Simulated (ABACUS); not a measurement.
Wanted: the native input for an ABACUS 3.10.1 run.

```
Task                                          : single point
Functional                                    : PBE
Potentials or basis                           : PseudoDojo NC SR 0.4.1 PBE standard
Cutoff                                        : 1102 eV
Density cutoff                                : 4408 eV
Basis                                         : plane waves
k mesh                                        : 8 × 8 × 6
Occupations                                   : fermi-dirac, width 0.05 eV
Spin                                          : no spin polarisation
Radial cutoff of the potentials (pseudo_rcut) : 10 bohr
SCF threshold on the density                  : 1e-08
Max SCF steps                                 : 100
Eigensolver                                   : dav
Mixing                                        : broyden
Mixing share                                  : 0.7
Symmetry key                                  : 1
Bands                                         : 19
```

Crystal: Sb.

```
Sb
1.0
     1.57654   -1.57654   -2.71194
     1.57654   -1.57654    2.71194
    -3.15308   -3.15308    0.00000
Sb
2
Cartesian
  0.3002 -3.6710 -0.0405
  -0.3002 -5.7882 0.0405
```

This isn't the form of Sb at room conditions, which is rhombohedral.

The cell isn't the ideal one: atom 2 moved 1.20 Å.

The input as run:

INPUT

```
INPUT_PARAMETERS
suffix              Sb
calculation         scf
basis_type          pw
pseudo_dir          ./
symmetry            1
dft_functional      pbe
ecutwfc             81
pseudo_rcut         10
nspin               1
nbands              19
ks_solver           dav
smearing_method     fd
smearing_sigma      0.00367493
scf_thr             1e-08
scf_nmax            100
mixing_type         broyden
mixing_beta         0.7
cal_force           1
cal_stress          1
out_chg             1
out_pot             2
out_elf             1
```

STRU

```
ATOMIC_SPECIES
Sb 121.7600 Sb.upf

LATTICE_CONSTANT
1.8897261246

LATTICE_VECTORS
1.5765401800 -1.5765401800 -2.7119384300
1.5765401800 -1.5765401800 2.7119384300
-3.1530803700 -3.1530803700 0.0000000000

ATOMIC_POSITIONS
Direct

Sb
0.0
2
0.6372077500 0.6222583000 0.5345230600 1 1 1
0.8627922500 0.8777417000 0.9654769400 1 1 1
```

KPT

```
K_POINTS
0
Gamma
8 8 6 0 0 0
```

Potentials or basis: PseudoDojo NC SR 0.4.1 PBE standard, plane waves.

The run is started by

```sh
$ OMP_NUM_THREADS=1 mpirun -np 4 abacus > log
```

It gave:

The pressure is 33.6 GPa, the largest force is 11.794 eV/Å and the band gap on the k mesh is none (metal or under the smearing width).

Caveat: the pressure on the cell as given is tens of GPa; forces of over 1 eV/Å show positions far from the minimum, so gaps and moduli don't describe the material at rest.

It took 71 s on 4 MPI ranks on Intel(R) Xeon(R) CPU @ 2.60GHz (Ice Lake), with other jobs on the host, peak memory 0.52 GiB a rank.
